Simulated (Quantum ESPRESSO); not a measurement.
Runs of Quantum ESPRESSO 7.5 on TlBr. It takes space group Pm-3m (No. 221, cubic). The conventional cell has a = 3.980 Å, b = 3.980 Å, c = 3.980 Å, α = 90.00°, β = 90.00°, γ = 90.00°. Around Tl (site symmetry m-3m) lie 8 Br at 3.45 Å. Br (site symmetry m-3m) has 8 Tl at 3.45 Å as nearest neighbours. 

```tsv
level	k mesh	symmetry	SCF threshold	rVV10 parameter b	form of the LDA correlation	pressure (GPa)
SCAN	5 × 5 × 5	off	1e-08 Ry	-	-	-0.4
rPW86PBE+rVV10	7 × 7 × 7	-	4e-10 Ry	6.3	-	(b)
BLYP	7 × 7 × 7	-	4e-10 Ry	-	-	(a)
RPBE	7 × 7 × 7	-	4e-10 Ry	-	-	3.1
LDA	7 × 7 × 7	-	4e-10 Ry	-	PZ81	-2.6
r2SCAN	5 × 5 × 5	off	1e-08 Ry	-	-	-0.2
PBEsol	7 × 7 × 7	-	4e-10 Ry	-	-	(c)
AM05	7 × 7 × 7	-	4e-10 Ry	-	-	-0.1
rSCAN	5 × 5 × 5	off	1e-08 Ry	-	-	-0.3
```

Alike in all rows: task band structure; potentials or basis SG15 PBE 1.2; no spin polarisation; cell as given; cutoff (eV) 844; smearing fermi-dirac 0.05 eV.

**Question.** Estimate the missing entries.

**Answer.** (a) 3.5; (b) 0.4; (c) -1.1.

Caveats: the potentials were made for another functional, which shifts forces and pressure.

Runs at the PBE level aren't shown here.

Cost: 9 timed runs behind this (inputs of 2 atoms) took 87 s to 8.3 min of wall time each (median 1.7 min), on one thread of Intel Xeon Platinum 8259CL (Skylake/Cascade Lake). Of these: BLYP band structure, 87 s; rSCAN band structure, 8.3 min. Each time covers all that its run computed. The hosts were shared, so the times are rough.
